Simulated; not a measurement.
# TiW: band structure with PBEsol

The system is TiW.

```
W Ti
1.0
     1.59373   -2.25463    0.00000
     1.59373    2.25463    0.00000
     0.00000    0.00000    4.46812
W Ti
1 1
Direct
  0.50000 0.50000 0.50000
  0.00000 0.00000 0.00000
```

The cell comes from a database or a generator and needn't be the stable form of this composition.

```json
{
  "Program": "unnamed code",
  "Task": "band structure",
  "Functional": "PBEsol",
  "Potentials or basis": "built-in PAW earlier set",
  "Cutoff": "760 eV (not typed: the program's choice for these potentials)",
  "k mesh": "10 × 10 × 6",
  "Occupations": "fermi-dirac, width 0.05 eV",
  "Spin": "no spin polarisation",
  "Path": "[[\"G\", \"X\", \"S\", \"R\", \"A\", \"Z\", \"G\", \"Y\", \"X1\", \"A1\", \"T\", \"Y\"], [\"Z\", \"T\"]]",
  "Points for each segment of the path": "14"
}
```

| Quantity | Value |
| --- | --- |
| Pressure | -5.2 GPa |
| Band gap on the k mesh | none (metal or under the smearing width) |

Stress tensor (GPa, compression positive):
```
-5.29  0.00  0.00
 0.00 -4.74  0.00
 0.00  0.00 -5.50
```

Levels at the corners of the path, in eV from the Fermi level:
| point | band 16 | band 17 | band 18 | band 19 | band 20 | band 21 | band 22 | band 23 |
| --- | --- | --- | --- | --- | --- | --- | --- | --- |
| Γ | -7.64 | -4.05 | -2.02 | 0.33 | 0.47 | 0.67 | 1.52 | 2.92 |
| X | -3.35 | -3.03 | -2.66 | -1.79 | -0.05 | 2.74 | 2.85 | 3.33 |
| S | -3.98 | -2.33 | -1.84 | -1.38 | -0.65 | -0.06 | 2.67 | 2.71 |
| R | -4.47 | -4.02 | -1.94 | -0.95 | 1.35 | 1.46 | 2.87 | 3.00 |
| A | -2.59 | -2.40 | -1.68 | -1.28 | -1.20 | -0.92 | 3.33 | 3.34 |
| Z | -6.36 | -4.10 | -1.69 | -0.87 | 0.14 | 0.44 | 2.38 | 2.40 |
| Γ | -7.64 | -4.05 | -2.02 | 0.33 | 0.47 | 0.67 | 1.52 | 2.92 |
| Y | -4.61 | -3.75 | -3.25 | -1.62 | 1.36 | 3.05 | 3.61 | 4.39 |
| X1 | -3.35 | -3.03 | -2.66 | -1.79 | -0.05 | 2.74 | 2.85 | 3.33 |
| A1 | -2.59 | -2.40 | -1.68 | -1.28 | -1.20 | -0.92 | 3.33 | 3.34 |
| T | -3.93 | -2.78 | -1.77 | -1.18 | 0.23 | 1.17 | 1.21 | 1.90 |
| Y | -4.61 | -3.75 | -3.25 | -1.62 | 1.36 | 3.05 | 3.61 | 4.39 |
| Z | -6.36 | -4.10 | -1.69 | -0.87 | 0.14 | 0.44 | 2.38 | 2.40 |
| T | -3.93 | -2.78 | -1.77 | -1.18 | 0.23 | 1.17 | 1.21 | 1.90 |

Wall time 27 s on 2 threads of Intel(R) Xeon(R) Processor @ 2.50GHz (Skylake/Cascade Lake), on a shared host, peak memory 0.5 GiB.

Caveat: spin-orbit coupling is left out, which moves the levels of the heavy elements; the PAW data sets come from PBE, with cores solved anew for the run's functional, which leaves a small shift of forces and pressure.
